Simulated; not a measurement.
What does this script print? It uses the DFT code, driven from Python.

Script `li8pbo6_plan.py`:
```python
'''What the engine would do for Li8PbO6, without solving.'''

from dataclasses import dataclass
from dataclasses import replace
import warnings

import dft as az


@dataclass
class Options:
    xc: str = 'PBEsol'
    filling: str = 'Fixed'


opts = Options()

warnings.simplefilter('ignore', az.DeckWarning)

lattice = az.Lattice.of(
    (2.7715, 1.600126, 5.21),
    (-2.7715, 1.600126, 5.21),
    (0.0, -3.200253, 5.21),
)
sites = [
    ('Li', (0.3506, 0.3506, 0.3506)),
    ('Li', (0.6494, 0.6494, 0.6494)),
    ('Li', (0.4929, 0.1029, 0.7639)),
    ('Li', (0.7639, 0.4929, 0.1029)),
    ('Li', (0.1029, 0.7639, 0.4929)),
    ('Li', (0.5071, 0.8971, 0.2361)),
    ('Li', (0.2361, 0.5071, 0.8971)),
    ('Li', (0.8971, 0.2361, 0.5071)),
    ('Pb', (0.0, 0.0, 0.0)),
    ('O', (0.3975, 0.7565, 0.0965)),
    ('O', (0.0965, 0.3975, 0.7565)),
    ('O', (0.7565, 0.0965, 0.3975)),
    ('O', (0.6025, 0.2435, 0.9035)),
    ('O', (0.9035, 0.6025, 0.2435)),
    ('O', (0.2435, 0.9035, 0.6025)),
]
crystal = az.Crystal(lattice=lattice)
for symbol, position in sites:
    crystal = crystal.atom(symbol, position)

model = (
    crystal.calculation()
    .functional(opts.xc)
    .pseudopotentials('paw')
    .kpoints(4)
    .occupations(opts.filling)
)
for repeats in [(1, 1, 1), (2, 1, 1), (2, 2, 1)]:
    told = replace(model, crystal=crystal.supercell(*repeats)).session().plan(dry_run=True).describe()
    print(repeats, 'bands', told.n_bands, 'plane waves', tuple(told.n_pw_range), 'k-points', len(told.kweights), 'grid', tuple(told.fft_dense), 'symmetry operations', told.n_sym_ops)
```

Output of `python li8pbo6_plan.py`:
```text
(1, 1, 1) bands 52 plane waves (2705, 2726) k-points 14 grid (45, 45, 45) symmetry operations 6
(2, 1, 1) bands 104 plane waves (5403, 5436) k-points 36 grid (90, 45, 45) symmetry operations 4
(2, 2, 1) bands 208 plane waves (10816, 10868) k-points 36 grid (90, 90, 45) symmetry operations 8
```

 Fixed occupations are right only where the crystal has a gap.

Timing: the run behind this (15 atoms in its input) took 1.2 s of wall time on one thread of Arm Neoverse V2. The host was shared, and the program was a development build.
